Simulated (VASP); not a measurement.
# MoSe2 in VASP: a series of runs

The runs below take MoSe2 through single point, with PBEsol.

All numbers are computed with VASP 6.6.1; they aren't measurements. Logs are shortened: lines on timing, memory, paths and dates and some standing lists are left out, and cuts for length are marked.

### Step 1. Starting point

The cell holds a slab with vacuum, 3 atoms: a = 3.288 Å, b = 3.288 Å, c = 13.225 Å, α = 90.00°, β = 90.00°, γ = 120.00°.

### Step 2. Single point, PBEsol

The input, INCAR:

```
SYSTEM = MoSe2
PREC = Accurate ; ENCUT = 460
EDIFF = 1E-7 ; ISMEAR = 0
SIGMA = 0.05 ; LREAL = .FALSE.
LASPH = .TRUE. ; NELM = 120
ALGO = Normal ; ISIF = 2
LWAVE = .FALSE. ; LCHARG = .FALSE.
GGA = PS ; NBANDS = 24
LVHAR = .TRUE. ; LVACPOTAV = .TRUE.
IDIPOL = 3
```

The input, KPOINTS:

```
Automatic mesh
0
G
  8 8 1
  0 0 0
```

The input, POSCAR:

```
MoSe2
1.0
    3.2880000000      0.0000000000      0.0000000000
   -1.6440000000      2.8474915300      0.0000000000
    0.0000000000      0.0000000000     13.2250000000
Se Mo
2 1
Direct
    0.3333333333      0.6666666667      0.3780718336
    0.3333333333      0.6666666667      0.6219281664
    0.6666666667      0.3333333333      0.5000000000
```

Potentials or basis: VASP PAW PBE potentials, release 64 (Se, Mo_sv).

Run with:

```sh
> cat potpaw_PBE.64/Se/POTCAR potpaw_PBE.64/Mo_sv/POTCAR > POTCAR
> mpirun -np 1 vasp_std > vasp.out
```

OUTCAR:

```text
SYSTEM = MoSe2
   PREC = Accurate
   ENCUT = 460
   EDIFF = 1E-7
   ISMEAR = 0
   LREAL = .FALSE.
   LASPH = .TRUE.
   NELM = 120
   ISIF = 2
   GGA = PS

 Found     10 irreducible k-points:

 Following reciprocal coordinates:
            Coordinates               Weight
  0.000000  0.000000  0.000000      1.000000
  0.125000  0.000000  0.000000      6.000000
  0.250000  0.000000  0.000000      6.000000
  0.375000 -0.000000  0.000000      6.000000
  0.500000  0.000000  0.000000      3.000000
  0.125000  0.125000  0.000000      6.000000
   k-points           NKPTS =     10   k-points in BZ     NKDIM =     10   number of bands    NBANDS=     24
   number of dos      NEDOS =    301   number of ions     NIONS =      3
   total plane-waves  NPLWV =  55296
   dimension x,y,z NGX =    24 NGY =   24 NGZ =   96
   dimension x,y,z NGXF=    48 NGYF=   48 NGZF=  192
   ions per type =               2   1
   NGX,Y,Z   is equivalent  to a cutoff of  12.13, 12.13, 12.07 a.u.
   NGXF,Y,Z  is equivalent  to a cutoff of  24.27, 24.27, 24.14 a.u.
 SYSTEM =  MoSe2
   PREC   = accura    normal or accurate (medium, high low for compatibility)
   ISTART =      0    job   : 0-new  1-cont  2-samecut
   ICHARG =      2    charge: 1-file 2-atom 10-const
   ISPIN  =      1    spin polarized calculation?
   LNONCOLLINEAR =      F non collinear calculations
   LSORBIT =      F    spin-orbit coupling
   LASPH  =      T    aspherical Exc in radial PAW
   ENCUT  =  460.0 eV  33.81 Ry    5.81 a.u.   5.75  5.75 23.13*2*pi/ulx,y,z
   NELM   =    120;   NELMIN=  2; NELMDL= -5     # of ELM steps
   EDIFF  = 0.1E-06   stopping-criterion for ELM
   LREAL  =      F    real-space projection
   EDIFFG = 0.1E-05   stopping-criterion for IOM
   NSW    =      0    number of steps for IOM
   IBRION =     -1    ionic relax: 0-MD 1-quasi-New 2-CG
   NFREE  =      0    steps in history (QN), initial steepest desc. (CG)
   ISIF   =      2    stress and relaxation
   ISYM   =      2    0-nonsym 1-usesym 2-fastsym
   POTIM  = 0.5000    time-step for ionic-motion
   TEBEG  =    0.0;   TEEND  =   0.0 temperature during run
   PSTRESS=    0.0 pullay stress
   NELECT =      26.0000    total number of electrons
   NUPDOWN=      -1.0000    fix difference up-down
   EMIN   =  10.00;   EMAX   =-10.00  energy-range for DOS
   EFERMI =   0.00;   METHOD = LEGACY
   ISMEAR =     0;   SIGMA  =   0.05  broadening in eV -4-tet -1-fermi 0-gaus
   EFERMI_NEDOS =   21; number of points for ismear=-14 and -15
   IALGO  =     38    algorithm
   IMIX   =      4    mixing-type and parameters
     AMIX     =   0.40;   BMIX     =  1.00
     AMIX_MAG =   1.60;   BMIX_MAG =  1.00
  volume/ion in A,a.u.               =      41.27       278.53
  Fermi-wavevector in a.u.,A,eV,Ry     =   0.973052  1.838801 12.882402  0.946830
  Thomas-Fermi vector in A             =   2.103400
   LORBIT       =      0    0 simple, 1 ext, 2 COOP (PROOUT), +10 PAW based schemes
   GGA     = PS    functional components
   LHFCALC =     F    Hartree Fock is set to
   AEXX    =    0.0000 exact exchange contribution
   IVDW    =     0    specifies the selected vdW correction
   LEPSILON=     F    determine dielectric tensor
   LRPA    =     F    only Hartree local field effects (RPA)
 non-spin polarized calculation
 Gauss-broadening in eV      SIGMA  =   0.05
  energy-cutoff  :      460.00
  volume of cell :      123.82
 maximum number of plane-waves:      2796
 NGX is ok and might be reduce to    24
   NGX = 11   NGY = 11   NGZ = 47

 number of electron      25.9999998 magnetization

 Free energy of the ion-electron system (eV)
  ---------------------------------------------------
  ext. energy  EPLUGINS =         0.00000000
  ---------------------------------------------------
  free energy    TOTEN  =       -21.54944634 eV

  energy without entropy =      -21.54944634  energy(sigma->0) =      -21.54944634

 E-fermi :   0.2556     XC(G=0):  -5.9406

 val. band max:       -0.0203673064   @ k =   0.0000   0.0000   0.0000
 cond. band min:       1.6973888797   @ k =   0.3750   0.2500   0.0000
 fundamental gap:      1.7177561861
 Fermi energy:         0.2555910480

 k-point     1 :       0.0000    0.0000    0.0000
  band No.  band energies     occupation
      1     -60.5550      2.00000
      2     -34.7685      2.00000
      3     -34.5853      2.00000
      4     -34.5853      2.00000
      5     -14.3099      2.00000
      6     -13.1084      2.00000
[... 16 lines left out ...]
     23      11.0204      0.00000
     24      11.0204      0.00000

 k-point     2 :       0.1250    0.0000    0.0000
  band No.  band energies     occupation
      1     -60.5513      2.00000
      2     -34.7595      2.00000
      3     -34.6273      2.00000
      4     -34.5948      2.00000
      5     -14.0914      2.00000
      6     -13.0008      2.00000
[... 16 lines left out ...]
     23      10.2481      0.00000
     24      11.2300      0.00000

 k-point     3 :       0.2500    0.0000    0.0000
  band No.  band energies     occupation
      1     -60.5422      2.00000
      2     -34.7376      2.00000
      3     -34.7274      2.00000
      4     -34.6176      2.00000
      5     -13.5093      2.00000
      6     -12.7157      2.00000
[... 16 lines left out ...]
     23       9.5192      0.00000
     24      11.3422      0.00000

 k-point     4 :       0.3750   -0.0000    0.0000
  band No.  band energies     occupation
      1     -60.5331      2.00000
      2     -34.8259      2.00000
      3     -34.7157      2.00000
      4     -34.6404      2.00000
      5     -12.8119      2.00000
      6     -12.3835      2.00000
[... 16 lines left out ...]
     23      10.1965      0.00000
     24      10.4487      0.00000

 k-point     5 :       0.5000    0.0000    0.0000
  band No.  band energies     occupation
      1     -60.5293      2.00000
      2     -34.8662      2.00000
      3     -34.7067      2.00000
      4     -34.6498      2.00000
      5     -12.4685      2.00000
      6     -12.2269      2.00000
[... 16 lines left out ...]
     23       9.9695      0.00000
     24      10.1629      0.00000

 k-point     6 :       0.1250    0.1250    0.0000
  band No.  band energies     occupation
      1     -60.5448      2.00000
      2     -34.7440      2.00000
      3     -34.6937      2.00000
      4     -34.6156      2.00000
      5     -13.6898      2.00000
      6     -12.8031      2.00000
[... 16 lines left out ...]
     23       9.9183      0.00000
     24      11.1868      0.00000

 [... further k-points ...]

------------------------ aborting loop because EDIFF is reached ----------------------------------------

 dipolmoment           0.000000      0.000000      0.000000 electrons x Angstroem

  FORCE on cell =-STRESS in cart. coord.  units (eV):
  Direction    XX          YY          ZZ          XY          YZ          ZX
  --------------------------------------------------------------------------------------
  -------------------------------------------------------------------------------------
  Total        0.5089006      0.5089006      2.6479480      0.0000000      0.0000000     -0.0000000
  in kB        6.5849675      6.5849675     34.2633723      0.0000000      0.0000000     -0.0000000
  external PRESSURE =      15.8111025 kB  Pullay stress =       0.0000000 kB

 VOLUME and BASIS-vectors are now :
 -----------------------------------------------------------------------------
  energy-cutoff  :      460.00
  volume of cell :      123.82
      direct lattice vectors                 reciprocal lattice vectors
     3.288000000  0.000000000  0.000000000     0.304136253  0.175593147  0.000000000
    -1.644000000  2.847491530  0.000000000     0.000000000  0.351186295  0.000000000
     0.000000000  0.000000000 13.225000000     0.000000000  0.000000000  0.075614367

 POSITION                                       TOTAL-FORCE (eV/Angst)
 -----------------------------------------------------------------------------------
     -0.00000      1.89833      5.00000        -0.000000      0.000000     -0.827071
     -0.00000      1.89833      8.22500        -0.000000      0.000000      0.827071
      1.64400      0.94916      6.61250         0.000000     -0.000000     -0.000000
 -----------------------------------------------------------------------------------
    total drift:                               -0.000000      0.000000      0.000000

  FREE ENERGIE OF THE ION-ELECTRON SYSTEM (eV)
  ---------------------------------------------------
  free  energy   TOTEN  =       -21.5494463448 eV

  energy  without entropy=      -21.5494463448  energy(sigma->0) =      -21.54944634
```

Run time: 22 s. Hardware: 1 thread of Intel Xeon Platinum 8488C (Sapphire Rapids), shared host; peak memory 0.22 GiB.

These settings aren't checked as converged: the numbers below hold their error.

Results:

| Quantity | Value |
| --- | --- |
| Free energy | -21.5494 eV |
| Largest force | 0.827 eV/Å |
| Band gap on the k mesh | 1.72 eV, indirect (least direct gap 1.75 eV) |

Caveat: the PAW data sets were made with another functional, which shifts forces and pressure a little; the cell's inner coordinates are idealised or old, which leaves forces on the atoms.

### Step 3. Single point, PBEsol

This run uses another cell than the first one, of 47.51 Å³/atom, 1.151 times its volume.

The input, INCAR:

```
SYSTEM = MoSe2
PREC = Accurate ; ENCUT = 460
EDIFF = 1E-7 ; ISMEAR = 0
SIGMA = 0.3 ; LREAL = .FALSE.
LASPH = .TRUE. ; NELM = 120
ALGO = Normal ; ISIF = 2
LWAVE = .FALSE. ; LCHARG = .FALSE.
LDIPOL = .TRUE. ; IDIPOL = 3
DIPOL = 0.5 0.5 0.500 ; GGA = PS
NBANDS = 24 ; LVHAR = .TRUE.
LVACPOTAV = .TRUE.
```

KPOINTS is that of step 2.

The input, POSCAR:

```
MoSe2
1.0
    3.2880000000      0.0000000000      0.0000000000
   -1.6440000000      2.8474915300      0.0000000000
    0.0000000000      0.0000000000     15.2250000000
Se Mo
2 1
Direct
    0.3333333333      0.6666666667      0.3940886700
    0.3333333333      0.6666666667      0.6059113300
    0.6666666667      0.3333333333      0.5000000000
```

Potentials or basis: VASP PAW PBE potentials, release 64 (Se, Mo_sv).

Run with:

```sh
> cat potpaw_PBE.64/Se/POTCAR potpaw_PBE.64/Mo_sv/POTCAR > POTCAR
> mpirun -np 1 vasp_std > vasp.out
```

Run time: 27 s. Hardware: 1 thread of Intel Xeon Platinum 8488C (Sapphire Rapids), shared host; peak memory 0.24 GiB.

The run converged, but some of its settings lie outside the range that counts as converged, so its numbers aren't taken as properties of the slab.

What came out:

```yaml
Free_energy: -21.5499 eV
Largest_force: 0.827 eV/Å
Band_gap_on_the_k_mesh: 1.72 eV, indirect (least direct gap 1.75 eV)
Ionisation_potential_of_the_upper_face: 5.58 eV
```

Caveat: the PAW data sets were made with another functional, which shifts forces and pressure a little; the cell's inner coordinates are idealised or old, which leaves forces on the atoms.

### Step 4. Single point, PBEsol

This run uses another cell than the first one, of 47.51 Å³/atom, 1.151 times its volume.

Edit INCAR of step 3 so:

```diff
@@ -2,4 +2,4 @@
 PREC = Accurate ; ENCUT = 460
-EDIFF = 1E-7 ; ISMEAR = 0
-SIGMA = 0.3 ; LREAL = .FALSE.
+EDIFF = 0.001 ; ISMEAR = 0
+SIGMA = 0.05 ; LREAL = .FALSE.
 LASPH = .TRUE. ; NELM = 120
```

KPOINTS is that of step 3.

POSCAR is that of step 3.

Run with:

```sh
> cat potpaw_PBE.64/Se/POTCAR potpaw_PBE.64/Mo_sv/POTCAR > POTCAR
> mpirun -np 1 vasp_std > vasp.out
```

It took 16 s on 1 thread of Intel Xeon Platinum 8488C (Sapphire Rapids), shared host; peak memory 0.24 GiB.

These settings aren't checked as converged: the numbers below hold their error.

Results:

| Item | Value |
| --- | --- |
| Free energy | -21.5498 eV |
| Largest force | 0.827 eV/Å |
| Band gap on the k mesh | 1.71 eV, indirect (least direct gap 1.75 eV) |

Caveat: the PAW data sets were made with another functional, which shifts forces and pressure a little; the cell's inner coordinates are idealised or old, which leaves forces on the atoms.

### Step 5. For comparison

An earlier run on the cell as given: functional PBE; potentials or basis VASP PAW PBE potentials, release 64 (Mo_sv, Se); cutoff 520 eV; k mesh 9 × 9 × 2; occupations fermi-dirac, width 0.05 eV; no spin polarisation.

* Pressure: 8.3 GPa
* Largest force: 1.145 eV/Å
* Band gap on the k mesh: 0.88 eV, indirect (least direct gap 1.38 eV)
